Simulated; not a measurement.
Pb: the effect of functional

Crystal: Pb.

```
Pb
1.0
     3.01821   -1.73857    0.00000
     3.01821    1.73857    0.00000
    -2.10126    0.00000    6.05432
Pb
2
Direct
  0.90851 0.90851 0.72629
  0.09149 0.09149 0.27371
```

This isn't the form of Pb at room conditions, which is fcc.

The cell isn't the ideal one: volume scaled by 0.98.

Alike in all runs:

* Program: an electronic-structure code
* Task: single point
* Potentials or basis: all-electron LAPW, scalar-relativistic
* Basis error allowed: 0.001 eV/atom
* k mesh: 9 × 9 × 5
* Occupations: fermi-dirac, width 0.05 eV
* Spin: no spin polarisation

| functional | cutoff | pressure (GPa) | largest force (eV/Å) |
| --- | --- | --- | --- |
| LDA | 178 eV (chosen from the basis error) | -2.4 | 0.14 |
| PBEsol | 177 eV (chosen from the basis error) | -1.0 | 0.10 |
| r2SCAN | 177 eV (chosen from the basis error) | ? | ? |

What does the run with functional r2SCAN give?

Pressure 0.5 GPa; largest force 0.12 eV/Å.

Runs at the PBE level aren't shown here.

Wall times with 2 atoms in the input: LDA single point, 24 s; PBEsol single point, 24 s; r2SCAN single point, 30 s. They ran on one thread of Intel Xeon Platinum 8488C (Sapphire Rapids). The times give a sense of scale, and aren't a controlled comparison. The hosts were shared with other jobs. The program was a development build.
